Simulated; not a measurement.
## Sensitivity of the gradients in BiAsO4 to the input

Cell: a COD entry, atoms as given.

Space group P2_1/c (No. 14); a = 6.7320, b = 7.1590, c = 8.3017 Å, β = 126.78°.

| site | Wyckoff | site symmetry | x | y | z |
| --- | --- | --- | --- | --- | --- |
| Bi | 4e | 1 | 0.8025 | 0.1337 | 0.7184 |
| As | 4e | 1 | 0.3135 | 0.1625 | 0.7011 |
| O9 | 4e | 1 | 0.1661 | 0.0011 | 0.7382 |
| O13 | 4e | 1 | 0.1321 | 0.3536 | 0.6130 |
| O17 | 4e | 1 | 0.3587 | 0.1025 | 0.5269 |
| O21 | 4e | 1 | 0.6109 | 0.2074 | 0.8910 |

One atom of each set is listed.

Reference run. Computed with an electronic-structure code: DFT, PBE, plane waves and PAW, scalar-relativistic, 420 eV cutoff, Γ-centred 4×3×4 k-points, Fermi–Dirac smearing 0.02 eV.

Question: The input is changed as follows: `scf.algorithm`: not typed → density_mixing; `scf.occupations.width`: 0.02 → not typed; `scf.occupations.method`: fermi_dirac → tetrahedron. What happens to V_zz (10²¹ V/m²) and η?

Answer: 

| site | V_zz reference | η reference | V_zz changed | η changed |
| --- | --- | --- | --- | --- |
| Bi | 3.41 | 0.65 | 3.41 | 0.65 |
| As | 5.38 | 0.95 | 5.38 | 0.95 |
| O9 | 12.66 | 0.41 | 12.66 | 0.41 |
| O13 | 11.32 | 0.62 | 11.32 | 0.62 |
| O17 | 10.46 | 0.61 | 10.46 | 0.61 |
| O21 | 12.04 | 0.55 | 12.04 | 0.55 |

All printed values agree. The gap of 3.6 eV is far wider than the smearing, so the levels stay full or empty whatever the smearing's form; with a small gap this would fail. SCF iterations: 8 and 8. New warnings: band table not solved further, tetrahedron derivatives may miss energy slope.

On the reference run: The calculated pressure of 8 GPa (PBE) comes partly from the unrelaxed atoms: it is 4.5 GPa once they are relaxed in the same cell. The largest force is 1.0 eV/Å, so the atoms aren't at the calculated equilibrium and relaxing them would move these values. Spin–orbit coupling is left out, which by the program's warning shifts gradients at and beside heavy atoms such as Bi by some per cent, and by up to a factor of two.

Time and hardware: 3 timed runs behind this (inputs of 24 atoms) needed 58 s to 5.3 min of wall time each, on one thread of Arm Neoverse V2. Launch command: `dft run input.yaml --threads 1 --pin off --max-ram 3072MiB --backend cpu --events-out ev --progress --plain --runs-dir out`. The hosts were shared, and the program was a development build.
